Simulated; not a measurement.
CaB2H8, one structure, two calculations

Cell: a Materials Project structure (computed, not necessarily an observed phase) whose atoms were relaxed with PBE, the cell held.

```cif
data_structure
_symmetry_space_group_name_H-M 'P 1'
_symmetry_Int_Tables_number 1
_cell_length_a 5.8049
_cell_length_b 5.8049
_cell_length_c 7.7542
_cell_angle_alpha 107.947
_cell_angle_beta 107.947
_cell_angle_gamma 99.810
_cell_volume 226.09
loop_
_atom_site_label
_atom_site_type_symbol
_atom_site_fract_x
_atom_site_fract_y
_atom_site_fract_z
_atom_site_occupancy
Ca1 Ca 0.37443 0.62557 0.25000 1
Ca2 Ca 0.62557 0.37443 0.75000 1
B3 B 0.15941 0.40975 0.81876 1
B4 B 0.59025 0.84059 0.68124 1
B5 B 0.84059 0.59025 0.18124 1
B6 B 0.40975 0.15941 0.31876 1
H7 H 0.20916 0.23680 0.71326 1
H8 H 0.76320 0.79084 0.78674 1
H9 H 0.79084 0.76320 0.28674 1
H10 H 0.23680 0.20916 0.21326 1
H11 H 0.07574 0.32295 0.92097 1
H12 H 0.67705 0.92426 0.57903 1
H13 H 0.92426 0.67705 0.07903 1
H14 H 0.32295 0.07574 0.42097 1
H15 H 0.40239 0.65527 0.57902 1
H16 H 0.34473 0.59761 0.92098 1
H17 H 0.59761 0.34473 0.42098 1
H18 H 0.65527 0.40239 0.07902 1
H19 H 0.00518 0.47864 0.71364 1
H20 H 0.52136 0.99482 0.78636 1
H21 H 0.99482 0.52136 0.28636 1
H22 H 0.47864 0.00518 0.21364 1
```

Sites (sets of like atoms) are named by element and the number of their first atom in this list.

First run. Level of theory: DFT, PBE, plane waves and PAW, scalar-relativistic, 420 eV cutoff, Γ-centred 5×5×4 k-points, Fermi–Dirac smearing 0.02 eV.

```tsv
site	atom	V_zz (10²¹ V/m²)	η
Ca	1	-1.00	0.05
B	3	-0.16	0.88
H7	7	1.80	0.15
H11	11	1.67	0.13
H15	15	1.68	0.13
```

Second run. The same atoms and settings, except that the functional is LDA.

Question: What does the second run give?

Answer: 

```
site  atom   V_zz     η  change of V_zz
  Ca     1  -0.93  0.14           +0.07
   B     3  -0.16  0.89            0.00
  H7     7   1.80  0.14            0.00
 H11    11   1.68  0.13           +0.01
 H15    15   1.68  0.13            0.00
```

The largest change of V_zz is on Ca, from -1.00 to -0.93. In per cent, |V_zz| changes by -8 on Ca, 0 on H (all sites that start above 0.5).

The lattice is static: at room temperature BH₄ may turn and average the couplings of its hydrogen.

Time and hardware: of two timed runs behind this (inputs of 22 atoms), the shorter took 19 s of wall time and the longer 83 s, on one thread of Intel Xeon Platinum 8488C (Sapphire Rapids). Launch command: `dft run input.yaml --threads 1 --pin off --max-ram 2560MiB --backend cpu --events-out ev --progress --plain --runs-dir out`. The hosts were shared, and the program was a development build.
